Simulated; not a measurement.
## Pb in place of Sn: SnO and PbO

Method: DFT PBE, scalar-relativistic, plane waves, PAW. Settings: cutoff 420 eV, Γ-centred meshes spaced at most about 0.3 Å⁻¹, and about 0.25 Å⁻¹ or finer for metals (2π included), Gaussian smearing. No spin polarisation.

The zero of energy is the elements' standard structures at the same level (O₂ as a molecule); no fitted shifts are applied. The references include grey tin.

SnO in the caesium chloride type (Pm-3m (No. 221); invented) has a = 3.132 Å, 15.36 Å³/atom, shortest distance 2.71 Å (Sn–O), formation energy -0.49 eV/atom, no gap on its mesh:

Space group Pm-3m (No. 221). a = 3.132 Å, b = 3.132 Å, c = 3.132 Å, α = 90.00°, β = 90.00°, γ = 90.00°
| atom | site | symmetry | x | y | z |
| --- | --- | --- | --- | --- | --- |
| Sn | 1a | m-3m | 0.0000 | 0.0000 | 0.0000 |
| O | 1b | m-3m | 0.5000 | 0.5000 | 0.5000 |

Question: The element Pb takes the place of Sn, and the cell is relaxed in the same type. What changes?

Answer: PbO (invented) has a = 3.215 Å, 16.62 Å³/atom, shortest distance 2.78 Å (Pb–O), formation energy -0.59 eV/atom, a gap of 0.17 eV on its mesh. The volume per atom changes by +8.2 % and the formation energy by -0.10 eV/atom (from unrounded values). The gap opens. The covalent radius goes from 1.39 Å (Sn) to 1.46 Å (Pb), a change of +0.07 Å, and the nearest contact of that site goes from 2.71 Å (Sn–O) to 2.78 Å (Pb–O); the electronegativity goes from 1.96 to 2.33. The lowest form of SnO computed here is another, litharge type, P4/nmm (COD), 0.77 eV/atom lower. That form is held by weak contacts, which a level without dispersion describes poorly. The lowest form of PbO computed here is another, litharge type, P4/nmm (COD), 0.51 eV/atom lower. That form is held by weak contacts, which a level without dispersion describes poorly.

Space group Pm-3m (No. 221). a = 3.215 Å, b = 3.215 Å, c = 3.215 Å, α = 90.00°, β = 90.00°, γ = 90.00°
| atom | site | symmetry | x | y | z |
| --- | --- | --- | --- | --- | --- |
| Pb | 1b | m-3m | 0.5000 | 0.5000 | 0.5000 |
| O | 1a | m-3m | 0.0000 | 0.0000 | 0.0000 |

These runs have no spin–orbit coupling, which can matter for Pb. Kohn–Sham gaps at this level usually fall short of measured ones. The missing spin–orbit coupling can work the other way here. The zero gap of SnO Pm-3m may come from the functional, which often closes small gaps. Small gaps are read on the mesh alone, which can miss the band edge. A cell with a lower form of its own composition isn't stable at this level. Some types were kept out of the candidates beforehand, so the set may lack a known form.
